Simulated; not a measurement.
**KNbO3: single point with RPBE+D4+U**

Crystal: KNbO3.

```xyz
5
Lattice="3.9960 0.0000 0.0000 0.0000 3.9960 0.0000 0.0000 0.0000 4.0630" Properties=species:S:1:pos:R:3 pbc="T T T"
Nb    1.9980    1.9980    2.0315
K     0.0000    0.0000    0.0731
O     0.0000    1.9980    2.1940
O     1.9980    0.0000    2.1940
O     1.9980    1.9980    0.1788
```

Measurements of this composition are mostly on another form, of space group No. 38.

| Quantity | Value |
| --- | --- |
| Program | unnamed code |
| Task | single point |
| Functional | RPBE |
| Dispersion | D4 |
| Potentials or basis | PseudoDojo stringent (PBE files) |
| Cutoff | 1252 eV |
| Density cutoff | 5007 eV |
| k mesh | 7 × 7 × 7 |
| Occupations | fermi-dirac, width 0.05 eV |
| Spin | spin-orbit coupling, no magnetisation |
| Hubbard terms | Nb d U = 2 eV |

| Item | Value |
| --- | --- |
| Pressure | 2.5 GPa |
| Largest force | 0.219 eV/Å |
| Band gap on the k mesh | 1.92 eV, indirect (least direct gap 2.67 eV) |

Forces in eV/Å, atoms in the order of the input:
```
Nb   0.000  0.000  0.219
K    0.000  0.000 -0.030
O    0.000  0.000 -0.033
O    0.000  0.000 -0.033
O    0.000  0.000 -0.123
```

Stress tensor (GPa, compression positive):
```
1.64 0.00 0.00
0.00 1.64 0.00
0.00 0.00 4.30
```

Levels at points of the mesh, in eV from the valence-band top:
| k point | band 37 | band 38 | band 39 | band 40 | band 41 | band 42 | band 43 | band 44 |
| --- | --- | --- | --- | --- | --- | --- | --- | --- |
| (0.00, 0.00, 0.00) | -0.78 | -0.78 | -0.75 | -0.75 | 1.92 | 1.92 | 2.47 | 2.47 |

It took 120 s on 2 threads of Arm Neoverse V1 (shared host), peak memory 2 GiB.

Caveat: the potentials were made for another functional, which shifts forces and pressure; odd divisions of the mesh miss points on the zone boundary, where band edges often lie, so the gap on the mesh can be too wide. A k mesh can miss the band edges.
